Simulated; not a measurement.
**Ta2Co: one candidate structure**

Aim: relax Ta2Co from this start, structure listed in a database for this formula (I4/mcm, No. 140), and see where it ends.

Program: an electronic-structure code. Level of theory: DFT r2SCAN, scalar-relativistic, plane waves, PAW. These are calculated values, not measurements.

1 further run of the same task is left out (it didn't finish).

**1. The starting structure**

Symmetry: I4/mcm, No. 140, tetragonal system. Conventional cell: a = 6.084 Å, b = 6.084 Å, c = 4.966 Å, α = 90.00°, β = 90.00°, γ = 90.00°. Around Ta (site symmetry m2m) lie 4 Co at 2.60 Å and 3 Ta at 2.78 to 2.91 Å. Around Co (site symmetry 422) lie 2 Co at 2.48 Å and 8 Ta at 2.60 Å.

As a file:

```
CELL_PARAMETERS angstrom
-3.04214 3.04214 2.48276
3.04214 -3.04214 2.48276
3.04214 3.04214 -2.48276
ATOMIC_POSITIONS crystal
Ta 0.16135 0.66135 0.82271
Ta 0.66135 0.83865 0.50000
Ta 0.33865 0.16135 0.50000
Ta 0.83865 0.33865 0.17729
Co 0.75000 0.75000 0.00000
Co 0.25000 0.25000 0.00000
```

(A quick probe on a coarse mesh, which set the mesh and smearing, is not shown.)

**3. Full relaxation**

input.yaml

```yaml
crystal:
  lattice:
    - [-3.0421390431, 3.0421390431, 2.4827621954]
    - [3.0421390431, -3.0421390431, 2.4827621954]
    - [3.0421390431, 3.0421390431, -2.4827621954]
  atoms:
    - { symbol: Ta, position: [0.16135385, 0.66135385, 0.82270769] }
    - { symbol: Ta, position: [0.66135385, 0.83864616, 0.5] }
    - { symbol: Ta, position: [0.33864615, 0.16135385, 0.5] }
    - { symbol: Ta, position: [0.83864616, 0.33864615, 0.17729231] }
    - { symbol: Co, position: [0.75, 0.75, 0.0] }
    - { symbol: Co, position: [0.25, 0.25, 0.0] }
basis:
  ecutwfc: 500
kpoints:
  mp_grid: { grid: [10, 10, 10] }
hamiltonian:
  xc: r2scan
scf:
  occupations: { method: gaussian, width: 0.1 }
output:
  forces: true
  stress: true
  eigenvalues: true
  write_density: true
  write_potential: true
  elf: true
  volumetric_format: npy
relax:
  adjacent_minimum: "off"
  f_tol: 0.01
  max_steps: 80
  cell: { stress_tol: 0.05 }
```

Run with:

```bash
$ dft run input.yaml --threads 4 --pin off --max-ram 8192MiB --backend cpu --events-out ev --progress --plain --runs-dir out
```

**Question.** What will these runs give?

The runs gave:

Formation energies count from the elements, computed with the same settings in runs not shown here.

```
                          quantity                                                                      value
               cell (conventional)  a = 6.080 Å, b = 6.080 Å, c = 4.966 Å, α = 90.00°, β = 90.00°, γ = 90.00°
                       space group                                                           I4/mcm (No. 140)
                            volume                                                              15.30 Å³/atom
                   gap on the mesh                                                               none (metal)
formation energy from the elements                                                             -0.190 eV/atom
```

In words: The space group stayed I4/mcm, and from the first guess the volume went from 15.32 to 15.30 Å³/atom. With -0.19 eV/atom it lies under the elements, which doesn't yet make it stable against other compounds of them. Spin-orbit coupling is left out for Ta. A spin-polarised run here lost its starting moments, which speaks against magnetism, though one start doesn't rule it out.

Cost: 3 timed runs behind this (inputs of 6 atoms; 1 unconverged or failed) lasted 31 to 72 s of wall time each, on 4 threads of Intel Xeon Platinum 8488C (Sapphire Rapids). Among them: r2SCAN single point, 31 s; r2SCAN cell relaxation, 57 s. Each time covers all that its run computed. The hosts were shared with other jobs. The program was a development build.
